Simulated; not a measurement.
# NiO2: density of states with PBEsol+U

Crystal: NiO2.

```
Ni O
1.0
     1.40213    0.80952    6.97429
    -1.40213    0.80952    6.97429
     0.00000   -1.61904    6.97429
Ni O
1 2
Direct
  0.00000 0.00000 0.00000
  0.37879 0.37879 0.37879
  0.62121 0.62121 0.62121
```

The cell comes from a database or a generator and needn't be the stable form of this composition.

| Item | Value |
| --- | --- |
| Program | unnamed code |
| Task | density of states |
| Functional | PBEsol |
| Potentials or basis | all-electron LAPW, scalar-relativistic |
| Cutoff | 439 eV (chosen from the basis error) |
| Basis error allowed | 0.002 eV/atom |
| k mesh | 11 × 11 × 11 |
| Occupations | fermi-dirac, width 0.05 eV |
| Spin | collinear spin, ferromagnetic start |
| Starting moments | [1.0, 0.0, 0.0] μB |
| Hubbard terms | Ni d U = 4 eV |

The pressure is -3.4 GPa. The largest force is 0.362 eV/Å, the band gap on the k mesh is 1.83 eV, indirect (least direct gap 1.94 eV) and the net moment is 0.00 μB per cell. The absolute moment is 0.00 μB per cell.

Forces in eV/Å, atoms in the order of the input:
```
Ni   0.000  0.000  0.000
O    0.000  0.000 -0.362
O    0.000  0.000  0.362
```

Stress tensor (GPa, compression positive):
```
-3.99  0.00  0.00
 0.00 -3.99  0.00
 0.00  0.00 -2.34
```

Levels at points of the mesh, in eV from the valence-band top:
Spin up:
| k point | band 14 | band 15 | band 16 | band 17 | band 18 | band 19 | band 20 | band 21 |
| --- | --- | --- | --- | --- | --- | --- | --- | --- |
| (0.00, 0.00, 0.00) | -0.60 | -0.41 | -0.30 | -0.30 | 2.96 | 2.96 | 7.65 | 10.95 |
Spin down:
```tsv
k point	band 14	band 15	band 16	band 17	band 18	band 19	band 20	band 21
(0.00, 0.00, 0.00)	-0.60	-0.41	-0.30	-0.30	2.96	2.96	7.65	10.95
```

States per cell in windows of 1 eV (zero at the valence-band top; states under -8 eV left out):
| from (eV) | up | down |
| --- | --- | --- |
| -8.0 | 0.00 | 0.00 |
| -7.0 | 0.20 | 0.20 |
| -6.0 | 1.05 | 1.05 |
| -5.0 | 1.29 | 1.29 |
| -4.0 | 1.99 | 1.99 |
| -3.0 | 1.01 | 1.01 |
| -2.0 | 1.53 | 1.53 |
| -1.0 | 1.92 | 1.92 |
| 0.0 | 0.02 | 0.02 |
| 1.0 | 0.13 | 0.13 |
| 2.0 | 1.87 | 1.87 |
| 3.0 | 0.00 | 0.00 |
| 4.0 | 0.00 | 0.00 |
| 5.0 | 0.00 | 0.00 |

Run time: 58 s on 4 threads of Arm Neoverse V2, with other jobs on the host, peak memory 1.3 GiB.

Caveat: the magnetic state may not be the lowest; U is the effective U less J, on atomic orbitals that reach past the spheres; an odd mesh through Γ misses points on the zone boundary, where band edges often lie; the starting moments weren't kept. The state reached can hang on the start; a lower one may exist.
